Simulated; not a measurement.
Method: DFT PBE, scalar-relativistic, plane waves, PAW. Settings: cutoff 420 eV, Γ-centred meshes no coarser than 0.19 Å⁻¹ for metals and 0.3 Å⁻¹ for insulators (2π included), Gaussian smearing.

These are static lattice energies at zero pressure. The comparison covers the computed candidates alone. The k mesh leaves about 4 meV/atom of noise in metals. No run is spin-polarised.

4 distinct structures were compared, and 2 of them are shown here.

(1) Order these relaxed structures of ZrSi by energy, lowest first, with the energy over the lowest of them.
A.

```
Zr Si
1.0
     3.01590    0.00000    0.00000
     0.00000    3.01590    0.00000
     0.00000    0.00000    3.90955
Zr Si
1 1
Direct
  0.50000 0.50000 0.50000
  0.00000 0.00000 0.00000
```

B.

```
Zr Si
1.0
     1.88577   -4.98073    0.00000
     1.88577    4.98073    0.00000
     0.00000    0.00000    3.77009
Zr Si
2 2
Direct
  0.35487 0.64513 0.25000
  0.64513 0.35487 0.75000
  0.07859 0.92141 0.25000
  0.92141 0.07859 0.75000
```

Results:

(1) B (0 meV/atom), A (422 meV/atom).

Timing: 7 of the runs behind this (PBE cell relaxation; inputs of 2 to 4 atoms) took 8.6 s to 2 min of wall time each (median 46 s), on one thread of Arm Neoverse N1 or Intel Xeon Platinum 8488C (Sapphire Rapids), where recorded. Some hosts were shared, so the times are rough. The program was a development build.
